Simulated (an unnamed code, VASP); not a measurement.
**CdH2O2: VASP beside the unnamed code**

File INCAR:

```
SYSTEM = CdH2O2
ALGO = Normal
EDIFF = 1E-7
ENCUT = 520
GGA = PE
ISIF = 2
ISMEAR = 0
IVDW = 12
LASPH = .TRUE.
LCHARG = .FALSE.
LREAL = .FALSE.
LWAVE = .FALSE.
NBANDS = 21
NELM = 100
PREC = Accurate
SIGMA = 0.05
```

File KPOINTS:

```
k-points
0
G
  9 9 6
  0 0 0
```

Contents of POSCAR:

```
CdH2O2
1.0
    3.5155259648      0.0000000000      0.0000000000
   -1.7577629824      3.0445347931      0.0000000000
    0.0000000000      0.0000000000      4.6429792900
Cd H O
1 2 2
Direct
    0.0000000000      0.0000000000      0.0000000000
    0.6666666667      0.3333333333      0.5509607200
    0.3333333333      0.6666666667      0.4490392800
    0.6666666667      0.3333333333      0.7593720000
    0.3333333333      0.6666666667      0.2406280000
```

Input for the unnamed code:

```yaml
crystal:
  lattice:
    - [3.5155259648, 0.0, 0.0]
    - [-1.7577629824, 3.0445347931, 0.0]
    - [0.0, 0.0, 4.64297929]
  atoms:
    - { symbol: Cd, position: [0.0, 0.0, 0.0] }
    - { symbol: H, position: [0.6666666667, 0.3333333333, 0.55096072] }
    - { symbol: H, position: [0.3333333333, 0.6666666667, 0.44903928] }
    - { symbol: O, position: [0.6666666667, 0.3333333333, 0.759372] }
    - { symbol: O, position: [0.3333333333, 0.6666666667, 0.240628] }
basis:
  ecutwfc: 420
kpoints:
  mp_grid: { grid: [9, 9, 6] }
hamiltonian:
  xc: pbe
  dispersion: d3bj
scf:
  occupations: { method: gaussian, width: 0.05 }
output:
  forces: true
  stress: true
  eigenvalues: true
```

The cell comes from a database or a generator and needn't be the stable form of this composition.

Alike in both runs: task single point; functional PBE; dispersion D3(BJ); k mesh 9 × 9 × 6; occupations gaussian, width 0.05 eV; no spin polarisation.

```csv
,VASP,unnamed code
version,VASP 6.6.1,unnamed code
potentials or method,"VASP PAW PBE potentials, release 64 (Cd, H, O)","scalar-relativistic, plane waves, PAW"
plane-wave cutoff (eV),520,420
valence electrons in the cell,26,34
```

```csv
,VASP,unnamed code,unnamed code less VASP
gap on the k mesh at the Fermi level (eV),1.75,1.77,+0.012
least direct gap on the mesh (eV),2.09,2.10,+0.011
pressure (GPa),2.1,1.3,-0.76
largest component of the traceless stress (GPa),0.46,0.14,-0.318
rms of the force components (eV/Å),0.169,0.125,-0.0445
```

Atom by atom the forces differ by 0.047 eV/Å (rms over components). The two sets of potentials don't hold the same shells in valence.

Caveats: an odd mesh through Γ misses points on the zone boundary, where band edges often lie. PBE gaps usually lie below the measured ones, often by a third to a half.
